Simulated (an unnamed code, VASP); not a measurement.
AgI in VASP and in the unnamed code

The input INCAR:

```
  ALGO = Normal
  EDIFF = 1E-6
  ENCUT = 520
  ISIF = 2
  ISMEAR = -1
  LASPH = True
  LCHARG = False
  LREAL = False
  LWAVE = False
  NBANDS = 16
  NELM = 100
  PREC = Accurate
  SIGMA = 0.03
```

Contents of KPOINTS:

```
k-points
0
Gamma
  9 9 9
```

The input POSCAR:

```
AgI
1.0
    0.0000000000      3.0637980340      3.0637980340
    3.0637980340      0.0000000000      3.0637980340
    3.0637980340      3.0637980340      0.0000000000
Ag I
1 1
Direct
    0.0000000000      0.0000000000      0.0000000000
    0.5000000000      0.5000000000      0.5000000000
```

Input for the unnamed code:

```yaml
crystal:
  lattice:
    - [0.0, 3.063798034, 3.063798034]
    - [3.063798034, 0.0, 3.063798034]
    - [3.063798034, 3.063798034, 0.0]
  atoms:
    - { symbol: Ag, position: [0.0, 0.0, 0.0] }
    - { symbol: I, position: [0.5, 0.5, 0.5] }
kpoints:
  mp_grid: { grid: [9, 9, 9] }
scf:
  occupations: { method: fermi_dirac, width: 0.03 }
hamiltonian:
  xc: lda
  pseudopotentials: { kind: all_electron, lapw: { basis_error: 0.00025 } }
output:
  forces: true
  stress: true
  eigenvalues: true
```

Change from the starting cell: volume scaled by 0.98.

Alike in both runs: task single point; functional LDA; k mesh 9 × 9 × 9; occupations fermi-dirac, width 0.03 eV; no spin polarisation.

|  | VASP | unnamed code |
| --- | --- | --- |
| version | VASP 6.6.1 | unnamed code |
| potentials or method | VASP PAW LDA potentials, release 64 (Ag, I) | all-electron LAPW, scalar-relativistic |
| plane-wave cutoff (eV) | 520 | see its input |

|  | VASP | unnamed code | unnamed code less VASP |
| --- | --- | --- | --- |
| pressure (GPa) | -4.7 | -4.7 | -0.02 |

The unnamed code ran all-electron here, so the differences hold the error of VASP's frozen core and of both bases.

Caveats: spin-orbit coupling is left out, which moves the levels of the heavy elements; an odd mesh through Γ misses points on the zone boundary, where band edges often lie.
